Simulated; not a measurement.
Geometry optimisation: input, command and trajectory.

```yaml
crystal:
  lattice:
    - [4.8551970089, 0.0, 0.0]
    - [-2.4275985045, 4.2047239501, 0.0]
    - [0.0, 0.0, 5.356436843]
  atoms:
    - { symbol: Si, position: [0.0, 0.4656369615, 0.3333333333] }
    - { symbol: Si, position: [0.5343630385, 0.5343630385, 0.0] }
    - { symbol: Si, position: [0.4656369615, 0.0, 0.6666666667] }
    - { symbol: O, position: [0.1350882261, 0.725220829, 0.5542171787] }
    - { symbol: O, position: [0.5901326028, 0.8649117739, 0.887550512] }
    - { symbol: O, position: [0.274779171, 0.4098673972, 0.2208838453] }
    - { symbol: O, position: [0.4098673972, 0.274779171, 0.7791161547] }
    - { symbol: O, position: [0.8649117739, 0.5901326028, 0.112449488] }
    - { symbol: O, position: [0.725220829, 0.1350882261, 0.4457828213] }
basis:
  ecutwfc: 420
kpoints:
  mp_grid: { grid: [6, 6, 4] }
hamiltonian:
  xc: pbe
scf:
  occupations: { method: gaussian, width: 0.02 }
output:
  forces: true
  stress: true
  eigenvalues: true
relax:
  adjacent_minimum: "off"
  f_tol: 0.01
  max_steps: 30
  cell: { stress_tol: 0.1, fix: [volume] }
```

```bash
dft run input.yaml --threads 2 --pin off --max-ram 5120MiB --backend cpu --events-out ev --progress --plain --runs-dir out
```

Level of theory: DFT PBE, scalar-relativistic, plane waves, PAW.

The volume is held at 0.91 times that of the relaxed cell.

Of 6 frames 5 are shown, positions in Å and forces in eV/Å; the SCF threshold varies from step to step. Steps run on the plane waves of an earlier cell, with a Pulay correction in the pressure. The basis is chosen afresh for the last frame, the zero of the energies, and at times for earlier ones too; energy and pressure step there, also at an unchanged geometry.

```xyz
9
Lattice="4.8552 0.0000 0.0000 -2.4276 4.2047 0.0000 0.0000 0.0000 5.3564" Properties=species:S:1:pos:R:3:forces:R:3 pbc="T T T" step=1 free_energy_over_end_meV_per_atom=6.33 pressure_GPa=9.11
Si   -1.1304    1.9579    1.7855    0.0084   -0.0145    0.0000
Si    1.2972    2.2468    0.0000    0.0084    0.0145    0.0000
Si    2.2608    0.0000    3.5710   -0.0167    0.0000    0.0000
O    -1.1047    3.0494    2.9686   -0.3296   -0.0443    0.1944
O     0.7656    3.6367    4.7541    0.1265    0.3076    0.1944
O     0.3391    1.7234    1.1831    0.2031   -0.2633    0.1944
O     1.3229    1.1554    4.1733   -0.3296    0.0443   -0.1944
O     2.7667    2.4813    0.6023    0.2031    0.2633   -0.1944
O     3.1932    0.5680    2.3878    0.1265   -0.3076   -0.1944
9
Lattice="4.8550 0.0000 0.0000 -2.4275 4.2045 0.0000 0.0000 0.0000 5.3569" Properties=species:S:1:pos:R:3:forces:R:3 pbc="T T T" step=2 free_energy_over_end_meV_per_atom=4.08 pressure_GPa=8.04
Si   -1.1269    1.9518    1.7856    0.0023   -0.0040    0.0000
Si    1.3006    2.2528    0.0000    0.0023    0.0040    0.0000
Si    2.2537    0.0000    3.5713   -0.0047    0.0000    0.0000
O    -1.1125    3.0432    2.9734   -0.2488   -0.0289    0.1824
O     0.7643    3.6463    4.7591    0.0993    0.2299    0.1824
O     0.3482    1.7195    1.1878    0.1494   -0.2010    0.1824
O     1.3150    1.1613    4.1691   -0.2488    0.0289   -0.1824
O     2.7757    2.4850    0.5978    0.1494    0.2010   -0.1824
O     3.1917    0.5582    2.3835    0.0993   -0.2299   -0.1824
9
Lattice="4.8455 0.0000 0.0000 -2.4227 4.1963 0.0000 0.0000 0.0000 5.3780" Properties=species:S:1:pos:R:3:forces:R:3 pbc="T T T" step=3 free_energy_over_end_meV_per_atom=2.78 pressure_GPa=3.67
Si   -1.1121    1.9262    1.7927   -0.3319    0.5749    0.0000
Si    1.3107    2.2701    0.0000   -0.3319   -0.5749    0.0000
Si    2.2242    0.0000    3.5853    0.6639    0.0000    0.0000
O    -1.1385    3.0207    3.0146   -0.1262   -0.4728   -0.3696
O     0.7625    3.6719    4.8073   -0.3463    0.3457   -0.3696
O     0.3760    1.7000    1.2219    0.4726    0.1271   -0.3696
O     1.2843    1.1756    4.1560   -0.1262    0.4728    0.3696
O     2.7987    2.4963    0.5707    0.4726   -0.1271    0.3696
O     3.1852    0.5244    2.3634   -0.3463   -0.3457    0.3696
9
Lattice="4.8487 0.0000 0.0000 -2.4244 4.1991 0.0000 0.0000 0.0000 5.3707" Properties=species:S:1:pos:R:3:forces:R:3 pbc="T T T" step=4 free_energy_over_end_meV_per_atom=0.05 pressure_GPa=3.88
Si   -1.1179    1.9363    1.7902    0.0053   -0.0092    0.0000
Si    1.3064    2.2628    0.0000    0.0053    0.0092    0.0000
Si    2.2359    0.0000    3.5805   -0.0106    0.0000    0.0000
O    -1.1371    3.0160    3.0068    0.0239   -0.0121    0.0035
O     0.7561    3.6758    4.7971   -0.0224   -0.0146    0.0035
O     0.3809    1.7064    1.2166   -0.0015    0.0268    0.0035
O     1.2873    1.1831    4.1542    0.0239    0.0121   -0.0035
O     2.8053    2.4927    0.5737   -0.0015   -0.0268   -0.0035
O     3.1805    0.5233    2.3639   -0.0224    0.0146   -0.0035
9
Lattice="4.8490 0.0000 0.0000 -2.4245 4.1993 0.0000 0.0000 0.0000 5.3702" Properties=species:S:1:pos:R:3:forces:R:3 pbc="T T T" step=6 free_energy_over_end_meV_per_atom=0.00 pressure_GPa=3.93
Si   -1.1173    1.9351    1.7901   -0.0029    0.0051    0.0000
Si    1.3072    2.2642    0.0000   -0.0029   -0.0051    0.0000
Si    2.2345    0.0000    3.5802    0.0059    0.0000    0.0000
O    -1.1352    3.0133    3.0080   -0.0004   -0.0011    0.0006
O     0.7528    3.6758    4.7981   -0.0007    0.0009    0.0006
O     0.3825    1.7095    1.2179    0.0011    0.0002    0.0006
O     1.2892    1.1860    4.1523   -0.0004    0.0011   -0.0006
O     2.8069    2.4898    0.5722    0.0011   -0.0002   -0.0006
O     3.1773    0.5235    2.3622   -0.0007   -0.0009   -0.0006
```

It took 29 s on 2 threads of Arm Neoverse V2 (shared host), peak memory 0.36 GiB.